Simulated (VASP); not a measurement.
## TiRh under changes of volume

One of the cells (14.787 Å³/atom); the others are scaled copies at fixed shape and fractional positions:

```
CELL_PARAMETERS angstrom
2.93024 0.00000 0.00000
0.00000 2.93024 0.00000
0.00000 0.00000 3.44424
ATOMIC_POSITIONS crystal
Rh 0.00000 0.00000 0.00000
Ti 0.50000 0.50000 0.50000
```

* Program: VASP 6.6.1
* Functional: r2SCAN
* Potentials or basis: VASP PAW PBE potentials, release 64 (Rh_pv, Ti_sv)
* Cutoff: 520 eV
* k mesh: 8 × 8 × 8
* Occupations: fermi-dirac, width 0.05 eV
* Spin: no spin polarisation

```tsv
volume (Å³/atom)	energy over the lowest point (meV/atom)	pressure (GPa)
14.195	17.02	9.2
14.491	4.24	4.4
14.787	0.00	0.0
15.082	3.42	-3.9
15.378	?	?
```

What does the run at 15.378 Å³/atom give?

Energy over the lowest point 13.74 meV/atom; pressure -7.4 GPa.

Worked out: A Birch-Murnaghan fit of order 2 (a polynomial in V^(-2/3)) to the other rows has its minimum at 14.80 Å³/atom with B0 = V·E''(V) = 208 GPa at fixed shape and positions, which overstates the stiffness. It gives 13.83 meV/atom at 15.378 Å³/atom, against the run's 13.74, and -dE/dV = -7.4 GPa, against -7.4.

Energies are extrapolated to zero smearing.

Caveats: the PAW data sets were made with another functional, which shifts forces and pressure a little.

Timing: 5 timed runs behind this (r2SCAN equation of state; inputs of 2 atoms) needed 54 to 62 s of wall time each (median 56 s), on one MPI rank of Intel Xeon 6975P-C (Granite Rapids). Launch command: `mpirun -np 1 vasp_std > vasp.out`. The hosts were shared with other jobs.
